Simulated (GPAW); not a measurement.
BaFeO3:

```
CELL_PARAMETERS angstrom
4.02000 0.00000 0.00000
0.00000 4.02000 0.00000
0.00000 0.00000 4.02000
ATOMIC_POSITIONS crystal
Ba 0.00000 0.00000 0.00000
Fe 0.50000 0.50000 0.50000
O 0.50000 0.00000 0.50000
O 0.00000 0.50000 0.50000
O 0.50000 0.50000 0.00000
```

Base run:

- Program: GPAW 26.7.0
- Functional: PBEsol
- Potentials or basis: PAW data sets generated in the run's folder for this functional
- Cutoff: 800 eV
- Basis: pw
- k mesh: 6 × 6 × 6
- Occupations: fermi-dirac, width 0.05 eV
- Spin: collinear spin, ferromagnetic start
- Starting moments: [0.0, 3.0, 0.0, 0.0, 0.0] μB
- Hubbard terms: Fe d U = 2 eV

Its results: pressure -8.1 GPa; net moment 4.08 μB per cell; site moments Ba +0.01; Fe +3.57; O +0.09 μB.

Q: The run is repeated on the same cell with these changes: hubbard terms from Fe d U = 2 eV to Fe d U = 8 eV. What comes out?

A: Pressure -1.2 GPa; net moment 4.16 μB per cell; site moments Ba -0.00; Fe +4.31; O -0.05 μB.

Caveats: a cell with one magnetic atom can't hold antiferromagnetic order, which such compounds often take.

Of two timed runs behind this (PBEsol+U band structure; inputs of 5 atoms), the shorter took 3.4 min of wall time and the longer 4.1 min, on one thread of Intel Xeon 6975P-C (Granite Rapids). The hosts were shared, so the times are rough.
